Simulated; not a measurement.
Is this Gd2O3 structure stable?

It was relaxed at this level from a Materials Project cell.

All numbers below come from an electronic-structure code, DFT PBE, scalar-relativistic, plane waves, PAW. Cutoff 420 eV, Γ-centred 6×6×4 mesh (5-atom cell), Gaussian smearing of 0.02 eV, collinear spin.

```
Gd O
1.0
     3.74103    0.00000    0.00000
    -1.87052    3.23983    0.00000
     0.00000    0.00000    5.96259
Gd O
2 3
Direct
  0.66667 0.33333 0.75111
  0.33333 0.66667 0.24889
  0.00000 0.00000 0.00000
  0.66667 0.33333 0.35472
  0.33333 0.66667 0.64528
```

Formation energies are uncorrected and refer to the elements' standard structures at the same level (O₂ as a molecule).

Q: These tests were run: energy against the elements; random kick, then relaxation without symmetry; phonons on a 2×2×1 q mesh; elastic tensor. What do they show?

A:

```json
{"test": "energy against the elements", "result": "−3.408 eV/atom"}
{"test": "random kick, then relaxation without symmetry", "result": "returns"}
{"test": "phonons on a 2×2×1 q mesh", "result": "no imaginary mode on the mesh, but the interpolation dips to 8i cm⁻¹ between its points"}
{"test": "elastic tensor", "result": "least eigenvalue 12 GPa"}
```

It fails none of these tests. Competing phases weren't compared here.

The 4f shell of Gd is treated without a Hubbard U, which places its levels poorly. The magnetic state reached may not be the lowest. The kick test ran on a coarse mesh. The run for the phonons used a 6×6×4 k mesh. The run for the elastic tensor used a 6×6×4 k mesh. The cell carries site moments Gd 6.8 (×2) μB.

Wall times, where recorded: PBE single point (5 atoms), 4 s; PBE cell relaxation (5 atoms), 28 s; PBE elastic-constant run (5 atoms), 2.1 min; PBE phonon run, 6.1 min. They ran on one thread of AMD EPYC 9R45 (Zen 5). Launch command: `dft run input.yaml --threads 1 --pin off --max-ram 2560MiB --backend cpu --events-out ev --progress --plain --runs-dir out`. Each time covers all that its run computed. The hosts were shared with other jobs. The program was a development build.
